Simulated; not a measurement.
Runs of the program on BAsO4. The structure is tetragonal, space group I-4 (No. 82). The conventional cell has a = 4.458 Å, b = 4.458 Å, c = 6.796 Å, α = 90.00°, β = 90.00°, γ = 90.00°. As (site symmetry -4) is surrounded by 4 O at 1.66 Å. O (site symmetry 1) has 1 B at 1.49 Å and 1 As at 1.66 Å as nearest neighbours. Around B (site symmetry -4) lie 4 O at 1.49 Å.

```csv
task,level,spin,cell,k mesh,cutoff (eV),smearing,points for each segment of the path,gap on the mesh (eV),pressure (GPa),largest force (eV/Å)
single point,PBEsol+D4,off,as given,8 × 8 × 8,420,gaussian 0.05 eV,-,(a),4.6,(b)
single point,PBE,off,"another cell of the same crystal, with 6 atoms",8 × 8 × 8,420,gaussian 0.1 eV,-,5.22,10.0,1.91
band structure,r2SCAN+rVV10,"SOC, no magnetisation",as given,6 × 6 × 6,500,gaussian 0.05 eV,14,5.85,2.4,1.49
single point,PBE,off,as given,8 × 8 × 8,420,gaussian 0.1 eV,-,5.22,10.0,1.91
single point,LDA,off,"another cell of the same crystal, with 6 atoms",8 × 8 × 8,420,gaussian 0.05 eV,-,5.04,0.6,1.64
single point,LDA,off,as given,8 × 8 × 8,420,gaussian 0.05 eV,-,5.04,0.6,1.64
```

Alike in all rows: potentials or basis built-in PAW.

Q: Fill in the values left out.

A: (a) 5.14; (b) 1.73.

Caveats: forces of over 1 eV/Å show positions far from the minimum, so gaps and moduli don't describe the material at rest; the PAW data sets come from PBE, with cores solved anew for the run's functional, which leaves a small shift of forces and pressure (some runs).

A k mesh can miss the band edges, and rows without SOC leave out spin-orbit coupling on As.

Time and hardware: 6 timed runs behind this (inputs of 6 atoms) took 9.2 s to 2.8 min of wall time each (median 10 s), on 2 threads of Arm Neoverse V1 or Intel Xeon Platinum 8175M (Skylake/Cascade Lake). Of these: LDA single point (2 runs), 9.2 to 10 s each; PBE single point (2 runs), 9.6 to 10 s each; PBEsol+D4 single point, 10 s. This isn't a like-for-like benchmark. The hosts were shared, and the program was a development build.
